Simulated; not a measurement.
## SrAlSiH: what symmetry allows forces and stress to be

```yaml
crystal:
  lattice:
    - [4.18058, 0.00000, 0.00000]
    - [-2.09029, 3.62049, 0.00000]
    - [0.00000, 0.00000, 4.83302]
  atoms:
    - { symbol: Sr, position: [0.00000, 0.00000, 0.02535] }
    - { symbol: Al, position: [0.66667, 0.33333, 0.44376] }
    - { symbol: Si, position: [0.33333, 0.66667, 0.61829] }
    - { symbol: H, position: [0.66667, 0.33333, 0.03560] }
```

These are results of an electronic-structure code, DFT PBE, scalar-relativistic, plane waves, PAW, not measurements.

Cutoff 420 eV; k points 12×12×8 on the computed 4-atom cell (Γ-centred); Gaussian smearing, width 0.05 eV; no spin polarisation.

This distorted cell has space group P3m1, with 6 operations.

Task: Without a calculation: in which directions can each atom feel a force?

Result: A force must be left unchanged by every operation that keeps its atom in place, so it lies in the space that those operations leave fixed. Atoms that the group maps onto each other feel forces of one size.
| atom | site symmetry | operations at the site | equivalent to atom | allowed force (Cartesian) |
| --- | --- | --- | --- | --- |
| Sr1 | 3m. | 6 | 1 | along (0.00, 0.00, 1.00) |
| Al2 | 3m. | 6 | 2 | along (0.00, 0.00, 1.00) |
| Si3 | 3m. | 6 | 3 | along (0.00, 0.00, 1.00) |
| H4 | 3m. | 6 | 4 | along (0.00, 0.00, 1.00) |

That leaves 4 independent force components of 12, tied by 1 condition that the forces sum to zero, so 3 remain. A relaxation in this cell that keeps the symmetry moves the atoms in these directions alone.

Task: And the stress tensor?

Result: It must be invariant under the point group, which leaves 2 independent components: yz, xz, xy vanish; xx = yy.

Task: Do the computed values obey this?

Result: Yes. Forces (eV/Å):
```
Sr1  0.000  0.000 -0.225
Al2  0.000  0.000  0.773
Si3  0.000  0.000 -1.642
H4   0.000  0.000  1.094
```

Stress (GPa, compression positive, xx yy zz yz xz xy): 3.10 3.10 -1.99 0.00 0.00 0.00. The program imposes the same operations on density, forces and stress, so this confirms the analysis and is no independent test of the calculation.

The PBE single point behind this (4 atoms in its input) took 9 s of wall time on one thread (processor not recorded). The program was a development build.
